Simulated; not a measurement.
Runs of the program on YTe. The structure is cubic, space group Fm-3m (No. 225). Conventional cell: a = 6.080 Å, b = 6.080 Å, c = 6.080 Å, α = 90.00°, β = 90.00°, γ = 90.00°. Around Te (site symmetry m-3m) lie 6 Y at 3.04 Å. Around Y (site symmetry m-3m) lie 6 Te at 3.04 Å.

```tsv
task	level	spin	cell	points for each segment of the path	gap on the mesh (eV)	pressure (GPa)	relaxed volume (Å³/atom)
band structure	r2SCAN	off	as given	14	none	(b)	-
band structure	r2SCAN	SOC, no magnetisation	as given	14	none	3.0	-
relaxation of cell and atoms	r2SCAN	off	relaxed	-	none	0.0	(a)
relaxation of cell and atoms	r2SCAN+D3(BJ)	off	relaxed	-	none	0.0	28.81
relaxation of cell and atoms	r2SCAN+D4	off	relaxed	-	none	0.0	29.02
```

Alike in all rows: potentials or basis built-in PAW; k mesh 8 × 8 × 8; cutoff (eV) 500; smearing fermi-dirac 0.05 eV.

Question: Fill in the values left out.

Answer: (a) 29.31; (b) 3.1.

Caveats: the PAW data sets come from PBE, with cores solved anew for the run's functional, which leaves a small shift of forces and pressure; the plane-wave basis is chosen anew once the cell has moved, so the energies of steps on either side of that aren't comparable (some runs); pairwise dispersion overbinds metals, which lowers pressure and volume (some runs); spin-orbit coupling is left out, which moves the levels of the heavy elements (some runs); the dispersion damping was fitted for another functional or another form of the correction (some runs).

A k mesh can miss the band edges, and rows without SOC leave out spin-orbit coupling on Te, Y.

A gap of «none» marks a metal or a gap under the smearing width.

Wall time of the runs with 2 atoms in the input: r2SCAN band structure, 9.6 s; r2SCAN+D4 cell relaxation, 19 s; r2SCAN+D3(BJ) cell relaxation, 19 s; r2SCAN cell relaxation, 21 s; r2SCAN band structure with spin-orbit coupling, 53 s. They ran on 2 threads of Arm Neoverse V1. Launch command: `dft run input.yaml --threads 2 --pin off --max-ram 5632MiB --backend cpu --events-out ev --progress --plain --runs-dir out`. Each time covers all that its run computed. The hosts were shared, and the program was a development build.
